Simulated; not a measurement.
## Calculated with an electronic-structure code: CsCrCl₃, settings compared

Run with:

```bash
dft run input.yaml --threads 1 --pin off --max-ram 2560MiB --backend cpu --events-out ev --progress --plain --runs-dir out
```

Input:

```yaml
crystal:
  lattice:
    - [3.648976, 6.320212, 0.0]
    - [-3.648976, 6.320212, 0.0]
    - [0.0, 0.0, 6.259985]
  atoms:
    - { symbol: Cs, position: [0.3333, 0.3334, 0.75] }
    - { symbol: Cs, position: [0.6666, 0.6667, 0.25] }
    - { symbol: Cr, position: [0.0, 0.0, 0.0014] }
    - { symbol: Cr, position: [0.0, 0.0, 0.5014] }
    - { symbol: Cl, position: [0.1572, 0.6856, 0.2772] }
    - { symbol: Cl, position: [0.3144, 0.8428, 0.7772] }
    - { symbol: Cl, position: [0.1572, 0.1572, 0.2772] }
    - { symbol: Cl, position: [0.8428, 0.3144, 0.7772] }
    - { symbol: Cl, position: [0.6856, 0.1572, 0.2772] }
    - { symbol: Cl, position: [0.8428, 0.8428, 0.7772] }
  symmetry: { tolerance: 0.0003 }
kpoints:
  mp_grid: { grid: [3, 3, 3], shift: [0, 0, 0] }
magnetization:
  spin_polarized: false
scf:
  occupations: { method: gaussian, width: 0.1689 }
hamiltonian:
  pseudopotentials: { kind: paw }
  xc: pbe
basis:
  ecutwfc: 420
output:
  forces: true
  stress: true
  eigenvalues: true
```

Origin of the cell: a database entry, scaled a little.

Output of this run (shortened):

```
SCF iter   1: F=—  HF=-24584.593120 eV  Δρ=3.09e-3  dr2=8.00e-3
SCF iter   2: F=—  HF=-24584.617467 eV  Δρ=3.84e-3  dr2=2.15e-2
SCF iter   3: F=—  HF=-24584.613533 eV  Δρ=2.04e-3  dr2=5.32e-3
SCF iter   4: F=—  HF=-24584.611999 eV  Δρ=6.97e-4  dr2=9.44e-4
SCF iter   5: F=—  HF=-24584.611819 eV  Δρ=2.11e-4  dr2=2.35e-4
SCF iter   6: F=—  HF=-24584.611797 eV  Δρ=1.07e-4  dr2=2.44e-5
SCF iter   7: F=—  HF=-24584.611677 eV  Δρ=2.58e-5  dr2=1.48e-6
SCF iter   8: F=—  HF=-24584.611678 eV  Δρ=8.78e-6  dr2=1.60e-7
SCF iter   9: F=-24584.611678 eV  HF=-24584.611678 eV  Δρ=2.52e-6  dr2=8.15e-9
SCF 1 converged in 9 iterations: F = -24584.611678 eV  dr2 = 8.15e-9
SCF converged after 9 iterations
Free energy (F): -24584.611678 eV
Harris-Foulkes:  -24584.611678 eV  (|F-HF|=1.30e-9)
Internal energy: -24584.298470 eV  (E = F + TS)
E sigma→0 (E₀):  -24584.455074 eV
Entropy (-TS):   -0.313208 eV (-31.321 meV/atom)
Fermi energy:    5.834878 eV
--- Per-component energies (eV) ---
  E_band       = -847.685285
  E_kinetic    = 1929.018711
  E_local      = -7860.498535  (includes V_loc(G=0)·N_el)
  E_nonlocal   = 395.302691
  E_hartree    = 3263.356802
  E_xc         = -1264.622895
  E_vxc        = -1332.973408  (∫ρ·V_xc dr)
  E_paw        = -16482.187927  (= ΣΔE_a)
  E_vpaw       = -505.247418  (= ΣTr[D̂ρ^β])
  E_aug_tail   = 0.001265  (compensation charges beyond the density's cutoff)
  E_ewald      = -4564.668582
  E_smearing   = -0.313208  (= −TS)
  Σ components = -24584.611678   (vs F -24584.611678, Δ=0.00e0)
--- Forces (eV/Å), atoms counted from 1 ---
  atom   1  Cs    -0.000000    -0.000000     0.045302
  atom   2  Cs    -0.000000     0.000000     0.045302
  atom   3  Cr    -0.000000    -0.000000     0.526032
[… 2 lines left out …]
  atom   6  Cl    -0.790645    -0.456479    -0.190453
  atom   7  Cl     0.000000    -0.912958    -0.190453
  atom   8  Cl     0.790645    -0.456479    -0.190453
  atom   9  Cl     0.790645     0.456479    -0.190453
  atom  10  Cl    -0.000000     0.912958    -0.190453
  max |Σ_I F_I| component: 5.32e-5 eV/Å
--- Stress (GPa, compression-positive) ---
       -2.556072      -0.000000       0.000000
        0.000000      -2.556072      -0.000000
        0.000000      -0.000000      -5.509046
  P = ⅓ Tr σ = -3.5404 GPa (-35.404 kbar)
```

The same input was run again with these changes:

1. `scf.n_extra_bands` default → 4; `scf.mixing.preconditioner` default → none
2. `total_charge` default → -1; `magnetization` { spin_polarized: false } → { spin_polarized: true } (starts: flip); typed moments: none
3. `scf.algorithm` default → density_mixing; `hamiltonian.xc` pbe → r2scan
4. `basis.ecutrho_ratio` default → 9

```tsv
run	end	SCF iterations	P (GPa)	max force component (eV/Å)	moment (μB)	ΔE(σ→0) (meV/atom)
base	converged	9	-3.54	0.913	–	0
1	converged	8	-3.54	0.913	–	0.00
2	converged	13	–	0.614	9.00	–
3	converged	9	-4.39	0.910	–	–
4	converged	9	-3.54	0.913	–	0.00
```

Energies are compared only where functional, datasets, charge and starting cell are the same.

Caveats of the base run: no spin polarisation, so a magnetic state may lie lower; the k mesh is coarse if the cell is a metal; wide smearing.

Run 2: charged cell with a uniform background, whose pressure depends on convention; one start, so the magnetic state may not be the lowest; spin is on but no moment was typed.
Run 3: the cutoff lies below the datasets' advice.

The base run took 8.3 s of wall time on 1 CPU thread(s) of a shared host, from the program's own first density.
